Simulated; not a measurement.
A plane-wave DFT run (scalar-relativistic PAW potentials unless the input names others): input and command.

```yaml
crystal:
  lattice:
    - [5.183562, -0.695705, -0.321551]
    - [-0.74253, 5.334528, -0.065748]
    - [-0.321571, -0.070921, 5.694039]
  atoms:
    - { symbol: Ti, position: [0.8204912067, 0.8104161281, 0.9249697788] }
    - { symbol: Ti, position: [0.6974005289, 0.2997340234, 0.0453370564] }
    - { symbol: Ti, position: [0.3133986008, 0.4326947445, 0.6558698628] }
    - { symbol: Ti, position: [0.8867886355, 0.6311713359, 0.4663753455] }
    - { symbol: Ti, position: [0.3004590567, 0.5971275015, 0.1322571055] }
    - { symbol: Ti, position: [0.1450796145, 0.0875417248, 0.2909312688] }
    - { symbol: Al, position: [0.3249065261, 0.9215185603, 0.7820760002] }
    - { symbol: Al, position: [0.6547369032, 0.0550097789, 0.4479008863] }
    - { symbol: C, position: [0.0045740781, 0.044066819, 0.6583769764] }
    - { symbol: C, position: [0.0139017893, 0.2320630998, 0.875407188] }
    - { symbol: C, position: [0.9765499719, 0.4886912077, 0.8191174719] }
    - { symbol: C, position: [0.3103735344, 0.7617739472, 0.4515112198] }
basis:
  ecutwfc: 420
kpoints:
  mp_grid: { grid: [7, 7, 6] }
hamiltonian:
  xc: pbe
scf:
  occupations: { method: gaussian, width: 0.1 }
  lower_state_search: standard
output:
  forces: true
  eigenvalues: true
  stress: true
```

```bash
dft run input.yaml --threads 2 --pin off --max-ram 5120MiB --backend cpu --events-out ev --progress --plain --runs-dir out
```

Abridged log:
```
Pseudopotentials: kind: paw
Pseudopotential: Ti, paw, valence charge 12, recommended cutoff 420 eV (normal)
Pseudopotential: Al, paw, valence charge 3, recommended cutoff 420 eV (normal)
Pseudopotential: C, paw, valence charge 4, recommended cutoff 420 eV (normal)
Functional definition: PBE
Crystal: 12 atoms, lattice volume = 153.902 Å³
Basis set: ecut = 420 eV, 3001 PW (Γ), exchange–correlation on 72×80×80 points (8 copies of the dense FFT grid, shifted against one another)
Bands: 59, of which v1, the nominal top of the filled ones, is band 47 counted from 1 (46 counted from 0)
Symmetry: 1 space group operations
Space group: P1 (ITA 1), of the structure as read, at distance tolerance 5.4e-5 Å
k-points: 148 of 294 (time reversal used)
Initial density: superposition of atomic densities (neutral atoms: chi_scale 0, normalization atom), corrected by the library's trained network
Initial wavefunctions: pseudopotential atomic-orbital guess
Functional: x = pbe(κ = 0.804, μ = 0.21951497), c = pbe(β = 0.06672455)
SCF iter   1: F=—  HF=-17078.464299 eV  |F-HF|=—  |Δ(HF+E_count)|=         —  Δρ=8.34e-3  dr2=9.21e-2  ethr=1.77e-3  ⟨swp⟩=5.4  Hψ=35921  notcnv=0
SCF iter   2: F=—  HF=-17078.456572 eV  |F-HF|=—  |Δ(HF+E_count)|=   7.73e-3  Δρ=4.37e-3  dr2=2.72e-2  ethr=9.80e-5  ⟨swp⟩=1.5  Hψ=10187  notcnv=0
SCF iter   3: F=—  HF=-17078.453736 eV  |F-HF|=—  |Δ(HF+E_count)|=   2.84e-3  Δρ=1.12e-3  dr2=2.61e-3  ethr=2.89e-5  ⟨swp⟩=2.0  Hψ=10167  notcnv=0
SCF iter   4: F=—  HF=-17078.453317 eV  |F-HF|=—  |Δ(HF+E_count)|=   4.19e-4  Δρ=3.27e-4  dr2=3.06e-4  ethr=2.78e-6  ⟨swp⟩=2.0  Hψ=10689  notcnv=0
SCF iter   5: F=—  HF=-17078.453262 eV  |F-HF|=—  |Δ(HF+E_count)|=   5.53e-5  Δρ=1.02e-4  dr2=2.30e-5  ethr=3.26e-7  ⟨swp⟩=2.0  Hψ=11057  notcnv=0
SCF iter   6: F=—  HF=-17078.453214 eV  |F-HF|=—  |Δ(HF+E_count)|=   4.72e-5  Δρ=3.02e-5  dr2=2.07e-6  ethr=2.45e-8  ⟨swp⟩=2.0  Hψ=11277  notcnv=0
SCF iter   7: F=—  HF=-17078.453214 eV  |F-HF|=—  |Δ(HF+E_count)|=   2.85e-7  Δρ=7.36e-6  dr2=1.22e-7  ethr=2.21e-9  ⟨swp⟩=2.0  Hψ=10580  notcnv=0
SCF iter   8: F=-17078.453214 eV  HF=-17078.453214 eV  |F-HF|=4.01e-9  |Δ(HF+E_count)|=   1.80e-8  Δρ=2.00e-6  dr2=7.18e-9  ethr=1.06e-10  ⟨swp⟩=10.2  Hψ=33070  notcnv=0
SCF 1 converged in 8 iterations: F = -17078.453214 eV  dr2 = 7.18e-9
SCF converged after 8 iterations
Free energy (F): -17078.453214 eV
Harris-Foulkes:  -17078.453214 eV  (|F-HF|=4.01e-9)
Internal energy: -17078.418551 eV  (E = F + TS)
E sigma→0 (E₀):  -17078.435883 eV
Entropy (-TS):   -0.034663 eV (-2.889 meV/atom)
Fermi energy:    12.660513 eV
--- Forces (eV/Å), atoms counted from 1 ---
  atom   1  Ti    -0.01353129     0.01527711    -0.03894898
  atom   2  Ti    -0.05278268     0.00958195    -0.01000146
  atom   3  Ti     0.01459585     0.01616333    -0.03579968
  atom   4  Ti    -0.01145636    -0.00775847     0.01040160
  atom   5  Ti     0.02742055    -0.00669482    -0.01840080
  atom   6  Ti    -0.01227505     0.02402223     0.00719481
  atom   7  Al    -0.00143942    -0.02730664     0.02755470
  atom   8  Al     0.04132649     0.01512636     0.01234875
  atom   9  C     -0.01118789     0.00443186    -0.01311384
  atom  10  C      0.01955017     0.00188153    -0.00518784
  atom  11  C      0.02652496    -0.02511563    -0.00807260
  atom  12  C     -0.02677050    -0.01961055     0.07201699
--- Stress (GPa, compression-positive) ---
        0.228539      -0.027778       0.032372
       -0.027777       0.119627       0.178808
        0.032371       0.178810       0.124076
  P = ⅓ Tr σ = 0.1574 GPa (1.574 kbar)
```

Apart from outputs and empty bands, the input differs from a reference run on usual settings in scf.lower_state_search: not typed → "standard". The reference, at the same geometry (not necessarily relaxed), gave pressure 0.16 GPa, largest force 0.079 eV/Å, no gap on the mesh. This run converged in 8 SCF iterations (reference: 8) with an energy at zero smearing within 0.01 meV/atom of the reference's, pressure 0.16 GPa, largest force 0.079 eV/Å, no gap on the mesh.

Time: 2.3 min on 2 threads of Intel(R) Xeon(R) Processor @ 2.50GHz (Skylake/Cascade Lake) (shared host), peak memory 1.1 GiB.